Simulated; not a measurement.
A relaxation computed with an electronic-structure code, from input to last step.

```yaml
crystal:
  lattice:
    - [5.9514, 0.0, 0.0]
    - [0.0, 6.6743, 0.0]
    - [0.0, 0.0, 3.179]
  atoms:
    - { symbol: Sb, position: [0.1812, 0.359, 0.0] }
    - { symbol: Sb, position: [0.8188, 0.641, 0.0] }
    - { symbol: Sb, position: [0.6812, 0.141, 0.5] }
    - { symbol: Sb, position: [0.3188, 0.859, 0.5] }
    - { symbol: Ru, position: [0.0, 0.0, 0.0] }
    - { symbol: Ru, position: [0.5, 0.5, 0.5] }
basis:
  ecutwfc: 420
kpoints:
  mp_grid: { grid: [6, 6, 12] }
hamiltonian:
  xc: pbesol
scf:
  occupations: { method: gaussian, width: 0.1 }
output:
  forces: true
  stress: true
  eigenvalues: true
relax:
  adjacent_minimum: "off"
  f_tol: 0.01
  max_steps: 40
```

```bash
dft run input.yaml --threads 2 --pin off --max-ram 5120MiB --backend cpu --events-out ev --progress --plain --runs-dir out
```

All numbers below come from DFT PBEsol, scalar-relativistic, plane waves, PAW.

Of 3 frames 3 are shown, positions in Å and forces in eV/Å; the SCF threshold varies from step to step. The mark taken_back stands on steps that the optimiser undid.

```xyz
6
Lattice="5.9514 0.0000 0.0000 0.0000 6.6743 0.0000 0.0000 0.0000 3.1790" Properties=species:S:1:pos:R:3:forces:R:3 pbc="T T T" step=1 free_energy_over_end_meV_per_atom=0.73
Sb    1.0784    2.3961    0.0000    0.0737   -0.1551    0.0000
Sb    4.8730    4.2782    0.0000   -0.0737    0.1551    0.0000
Sb    4.0541    0.9411    1.5895    0.0737    0.1551    0.0000
Sb    1.8973    5.7332    1.5895   -0.0737   -0.1551    0.0000
Ru    0.0000    0.0000    0.0000    0.0000    0.0000    0.0000
Ru    2.9757    3.3371    1.5895    0.0000    0.0000    0.0000
6
Lattice="5.9514 0.0000 0.0000 0.0000 6.6743 0.0000 0.0000 0.0000 3.1790" Properties=species:S:1:pos:R:3:forces:R:3 pbc="T T T" step=2 free_energy_over_end_meV_per_atom=5.19 taken_back
Sb    1.1051    2.3556    0.0000   -0.2470    0.3414    0.0000
Sb    4.8463    4.3187    0.0000    0.2470   -0.3414    0.0000
Sb    4.0808    0.9816    1.5895   -0.2470   -0.3414    0.0000
Sb    1.8706    5.6927    1.5895    0.2470    0.3414    0.0000
Ru    0.0000    0.0000    0.0000    0.0000    0.0000    0.0000
Ru    2.9757    3.3371    1.5895    0.0000    0.0000    0.0000
6
Lattice="5.9514 0.0000 0.0000 0.0000 6.6743 0.0000 0.0000 0.0000 3.1790" Properties=species:S:1:pos:R:3:forces:R:3 pbc="T T T" step=3 free_energy_over_end_meV_per_atom=0.00
Sb    1.0838    2.3846    0.0000   -0.0010   -0.0041    0.0000
Sb    4.8676    4.2897    0.0000    0.0010    0.0041    0.0000
Sb    4.0595    0.9525    1.5895   -0.0010    0.0041    0.0000
Sb    1.8919    5.7218    1.5895    0.0010   -0.0041    0.0000
Ru    0.0000    0.0000    0.0000    0.0000    0.0000    0.0000
Ru    2.9757    3.3371    1.5895    0.0000    0.0000    0.0000
```

The run took 56 s on 2 threads of Intel(R) Xeon(R) Platinum 8259CL CPU @ 2.50GHz (Skylake/Cascade Lake) (shared host), peak memory 0.86 GiB.